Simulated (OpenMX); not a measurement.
SiOs in OpenMX: convergence with VNA

SiOs:

```
CELL_PARAMETERS angstrom
2.93779 0.00000 0.00000
0.00000 2.93779 0.00000
0.00000 0.00000 2.93779
ATOMIC_POSITIONS crystal
Os 0.01938 0.02902 0.00585
Si 0.47294 0.49557 0.48465
```

The cell comes from a database or a generator and needn't be the stable form of this composition.

The cell isn't the ideal one: atoms moved at random, drawn with an rms of 0.1 Å.

- Program: OpenMX 3.8.5
- Task: convergence study
- Functional: LDA
- Potentials or basis: OpenMX 2013 LDA set, Os7.0-s3p2d2, Si7.0-s2p1d1, grid cutoff 400 Ry
- k mesh: 7 × 7 × 7
- Occupations: fermi-dirac, width 0.05 eV
- Spin: no spin polarisation

These are the settings of the first run; the series varies VNA, with any setting tied to it.

Hardware: 1 thread of Arm Neoverse N1, on a shared host.

Task: The values tried are 1 3, 2 4, 3 6, 4 8, 5 10, 6 12, 6 16, loosest first. From which on does the pressure stay within 0.1 GPa of the tightest run that finished?

Result: From 6 12 on.

```tsv
VNA	energy less the tightest run, at zero smearing (meV/atom)	pressure (GPa)	largest force (eV/Å)	SCF cycles	CPU time (s)	peak memory (GiB)
1 3	-2182.75	-1262.46	4.202	17	120	0.57
2 4	-14.91	1.82	1.406	18	130	0.57
3 6	-34.59	2.18	1.344	18	130	0.6
4 8	-28.01	1.92	1.285	18	140	0.62
5 10	-10.45	2.41	1.255	18	150	0.66
6 12	-0.06	2.84	1.239	18	160	0.68
6 16	0.00	2.87	1.238	18	170	0.74
```

Against the tightest run, the energy stays within 1 meV/atom from 6 12 on; the largest force stays within 0.005 eV/Å from 6 12 on. The tightest run that finished is the yardstick and may itself not be fully converged.

Caveat, for the tightest run too: the basis of atomic orbitals isn't converged, which shifts pressures, moduli and gaps. The run has no spin-orbit coupling, so splittings on Os are missing.
